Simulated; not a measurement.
# ZnCd3S4: the band gap up the ladder of functionals

The task here is to estimate one member of a computed series from the others.

The runs shown are made with an electronic-structure code. PAW datasets, plane waves. Computed at 0 K without zero-point motion; spin polarisation is off.

## Starting point

The cell was relaxed beforehand with r2SCAN.

It is cubic, P-43m (No. 215); conventional cell a = 5.753 Å, 23.80 Å³ an atom. Around Zn lie 4 S at 2.36 Å; around Cd lie 4 S at 2.54 Å; around S lie 1 Zn at 2.36 Å and 3 Cd at 2.54 Å.

The structure in full:

```
Zn Cd S
1.0
     5.75317    0.00000    0.00000
     0.00000    5.75317    0.00000
     0.00000    0.00000    5.75317
Zn Cd S
1 3 4
Direct
  0.00000 0.00000 0.00000
  0.00000 0.50000 0.50000
  0.50000 0.50000 0.00000
  0.50000 0.00000 0.50000
  0.76352 0.76352 0.23648
  0.76352 0.23648 0.76352
  0.23648 0.76352 0.76352
  0.23648 0.23648 0.23648
```

Set-up of the first run:

The input, input.yaml:

```yaml
crystal:
  lattice:
    - [5.7531711115, 0.0, 0.0]
    - [0.0, 5.7531711115, 0.0]
    - [0.0, 0.0, 5.7531711115]
  atoms:
    - { symbol: Zn, position: [0.0, 0.0, 0.0] }
    - { symbol: Cd, position: [0.0, 0.5, 0.5] }
    - { symbol: Cd, position: [0.5, 0.5, 0.0] }
    - { symbol: Cd, position: [0.5, 0.0, 0.5] }
    - { symbol: S, position: [0.7635161555, 0.7635161555, 0.2364838445] }
    - { symbol: S, position: [0.7635161555, 0.2364838445, 0.7635161555] }
    - { symbol: S, position: [0.2364838445, 0.7635161555, 0.7635161555] }
    - { symbol: S, position: [0.2364838445, 0.2364838445, 0.2364838445] }
kpoints:
  mp_grid: { grid: [4, 4, 4] }
  band_path:
    path:
      - [[0.0, 0.0, 0.0], [8.716094289437e-70, 0.5, -7.811060108977e-35], [0.5, 0.5, -1.45062544881e-34], [0.0, 0.0, 0.0], [0.5, 0.5, 0.5], [8.716094289437e-70, 0.5, -7.811060108977e-35]]
      - [[0.5, 0.5, 0.5], [0.5, 0.5, -1.45062544881e-34]]
    npoints: 10
hamiltonian:
  xc: pbe
scf:
  occupations: { method: fermi_dirac, width: 0.02 }
  n_extra_bands: 6
output:
  forces: true
  stress: true
  eigenvalues: true
```

On the command line:

```sh
> dft run input.yaml --threads 4 --pin off --max-ram 5529MiB --backend cpu --events-out ev --progress --plain --runs-dir out
```

Among the steps run: Band structure with PBE; Single point with r2SCAN; HSE06; PBE+SOC; PBE0.

One table of the session follows, with a row left open; its other results are not shown here.

| level | gap (eV) |
| --- | --- |
| PBE | 1.28 |
| r2SCAN | 1.74 |
| HSE06 | ? |
| PBE+SOC | 1.26 |
| PBE0 | 2.97 |

**Question.** Estimate the row for HSE06.

As computed: gap (eV): 2.33. In the column «gap (eV)» it lies between r2SCAN (1.74) and PBE0 (2.97).

What this shows: The gap runs from 1.26 eV (PBE+SOC) to 2.97 eV (PBE0). Against HSE06, PBE is short by 1.05 eV, at 55 % of it, and r2SCAN 75 %. PBE0 lies 0.64 eV above HSE06, which differs from it by screening the long-range exchange.

Caveats from the session: Warnings in the runs' records: stress exchange threshold loose, stress scf threshold loose.

Run times: 5 timed runs behind this (inputs of 8 atoms) took 6.6 s to 1.8 min of wall time each (median 25 s), on 4 threads of Arm Neoverse V2. For example: r2SCAN single point, 6.6 s; PBE band structure, 10 s; PBE0 single point, 1.7 min; HSE06 single point, 1.8 min. The times give a sense of scale, and aren't a controlled comparison. The hosts were shared with other jobs. The program was a development build.
